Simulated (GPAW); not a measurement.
## C: equation of state with r2SCAN+D3(BJ)

C:

```
C
1.0
     2.52207    0.00000    0.00000
     1.26103    2.18417    0.00000
     1.26103    0.72806    2.05926
C
2
Cartesian
  3.7831 2.1842 1.5444
  2.5221 1.4561 1.0296
```

This isn't the form of C at room conditions, which is graphite.

```
Program             : GPAW 26.7.0
Task                : equation of state
Functional          : r2SCAN
Dispersion          : D3(BJ)
Potentials or basis : GPAW PAW data sets (gpaw-data 1.2.1)
Cutoff              : 800 eV
Basis               : pw
k mesh              : 10 × 10 × 10
Occupations         : fermi-dirac, width 0.05 eV
Spin                : no spin polarisation
Maxiter             : 150
Eos scales          : [0.94, 0.96, 0.98, 1.0, 1.02, 1.04, 1.06]
```

```yaml
Equilibrium_volume: "5.61 Å³/atom (rough: see the caveat)"
Bulk_modulus: 455 GPa (rough)
```

Energy against volume, from the lowest point:
```csv
volume (Å³/atom),energy (meV/atom)
5.332,20.80
5.445,6.63
5.558,0.00
5.672,0.15
5.785,6.50
5.899,18.54
6.012,35.65
```

Run time: 120 s on 1 thread of Arm Neoverse V2 (shared host), peak memory 0.29 GiB.

Caveat: the PAW data sets were made with another functional, which shifts forces and pressure a little.
